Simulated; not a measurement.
RbLaSiC4N8 (I-4) from a database of computed structures, relaxed with r2SCAN. The symmetry is I-4 (No. 82, tetragonal); a = 8.516 Å, c = 6.865 Å in the conventional setting, 16.60 Å³ an atom. Rb is surrounded by 12 N at 3.38–3.77 Å and 4 C at 3.38 Å; La is surrounded by 8 N at 2.54–2.69 Å; Si is surrounded by 4 N at 1.71 Å; C is surrounded by 2 N at 1.18–1.27 Å and 1 Rb at 3.38 Å; N is surrounded by 1 C at 1.18 Å and 1 La at 2.54 Å and 2 Rb at 3.43–3.77 Å; N is surrounded by 1 C at 1.27 Å and 1 Si at 1.71 Å and 1 La at 2.69 Å and 1 Rb at 3.38 Å.

```xyz
15
Lattice="-4.2582 4.2582 3.4325 4.2582 -4.2582 3.4325 4.2582 4.2582 -3.4325" Properties=species:S:1:pos:R:3 pbc="T T T"
Rb    0.0000    0.0000    3.4325
La    0.0000    4.2582    1.7163
Si    4.2582    0.0000    1.7163
C    -1.9095    2.6441    4.3386
C     2.6441    1.9095    2.5265
C     1.6141    2.3487   -0.9061
C     6.1676    1.6141    0.9061
N    -2.0835    5.5908    2.2918
N     3.2181    0.8154    2.8069
N     5.0735    1.0401    0.6257
N    -0.8154    3.2181    4.0582
N    -1.3326    2.1747    1.1408
N     1.3326    6.3417    1.1408
N     1.0401    3.4428   -0.6257
N     2.0835    2.9255    2.2918
```

4 runs of a PAW code on this cell differ in the functional (and in the settings that go with it). Levels are in eV from each run's valence top; v1 is the last filled band, c1 the first empty one.

Run A, mean stress -0.5 GPa (compression positive):

| point | v5 | v3 | v1 | c1 | c2 | c3 |
| --- | --- | --- | --- | --- | --- | --- |
| Γ | -1.09 | -0.35 | 0.00 | 5.72 | 5.82 | 6.13 |
| X | -0.69 | -0.47 | -0.19 | 5.90 | 5.95 | 6.27 |
| M | -0.75 | -0.34 | -0.04 | 5.81 | 6.57 | 6.57 |

Run B, mean stress +2.7 GPa (compression positive):

| point | v5 | v3 | v1 | c1 | c2 | c3 |
| --- | --- | --- | --- | --- | --- | --- |
| Γ | -1.00 | -0.33 | 0.00 | 4.10 | 4.21 | 4.21 |
| X | -0.64 | -0.43 | -0.18 | 4.19 | 4.21 | 4.22 |
| M | -0.69 | -0.31 | -0.03 | 4.14 | 4.14 | 4.20 |

Run C, mean stress -0.6 GPa (compression positive):

| point | v5 | v3 | v1 | c1 | c2 | c3 |
| --- | --- | --- | --- | --- | --- | --- |
| Γ | -1.09 | -0.35 | 0.00 | 6.47 | 6.58 | 6.89 |
| X | -0.69 | -0.47 | -0.19 | 6.65 | 6.71 | 7.02 |
| M | -0.75 | -0.34 | -0.03 | 6.56 | 7.35 | 7.35 |

Run D, mean stress 0.0 GPa (compression positive):

| point | v5 | v3 | v1 | c1 | c2 | c3 |
| --- | --- | --- | --- | --- | --- | --- |
| Γ | -1.02 | -0.35 | 0.00 | 4.65 | 4.79 | 4.79 |
| X | -0.66 | -0.45 | -0.19 | 4.76 | 4.79 | 4.81 |
| M | -0.72 | -0.32 | -0.04 | 4.73 | 4.73 | 4.79 |

**Question.** Match the runs to PBE, r2SCAN, HSE06, PBE0.

**Answer.** A is HSE06, B is PBE, C is PBE0, D is r2SCAN. In order of the gap: PBE 4.10, r2SCAN 4.65, HSE06 5.63, PBE0 6.38 eV. The stress vanishes for r2SCAN, which relaxed the cell.

Calculated for a static, non-magnetic cell.

The runs are scalar-relativistic, without spin-orbit coupling.

The stress of a hybrid is loosely converged in these runs.

Wall times with 15 atoms in the input: r2SCAN single point, 16 s; PBE relaxation, 27 s; PBE band structure, 31 s; r2SCAN relaxation, 84 s; PBE0 single point, 2.6 min; HSE06 single point, 3.4 min. They ran on one NVIDIA H100 GPU, with 2 threads of AMD EPYC 7R13 (Zen 3). Each time covers all that its run computed. The hosts were shared with other jobs. The program was a development build.
